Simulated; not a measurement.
# ZnO

```
Zn O
1.0
     0.00000    2.31450    2.31450
     2.31450    0.00000    2.31450
     2.31450    2.31450    0.00000
Zn O
1 1
Direct
  0.00000 0.00000 0.00000
  0.75000 0.75000 0.75000
```

Atom numbers follow the list: Zn1, O2.

The cell is COD entry 1537875, as deposited and not checked against the literature; nothing was relaxed. It is an old determination, and later ones may differ.

All numbers are computed: DFT, PBE, all-electron LAPW, scalar-relativistic; DFT, PBE, PAW with the program's default frozen-core files, scalar-relativistic.

For LAPW: a Γ-centred 10×10×10 k mesh, Fermi–Dirac smearing of 0.02 eV, basis error target 0.5 meV/atom, no spin polarisation. PAW takes a cutoff of 420 eV at this cell. The runs share mesh, smearing and spin set-up. Values come from LAPW unless marked.

- Pressure at this cell: -0.98 GPa
- Löwdin charges (with 0.19 e of the cell spilling out of the atomic basis, so their sizes and signs hang on that basis): Zn1 1.41, O2 -1.22 e
- Volume per atom: 83.7 bohr³

Q: Predict this quantity. Bader charges (from the PAW run).

A: Zn1 +1.21, O2 -1.21 e.

Q: Predict this quantity. Band gap.

A: 0.64 eV, direct at Γ.

Of two timed runs behind this (inputs of 2 atoms), the shorter took 6.6 s of wall time and the longer 10 s, on one thread (processor not recorded). The program was a development build.
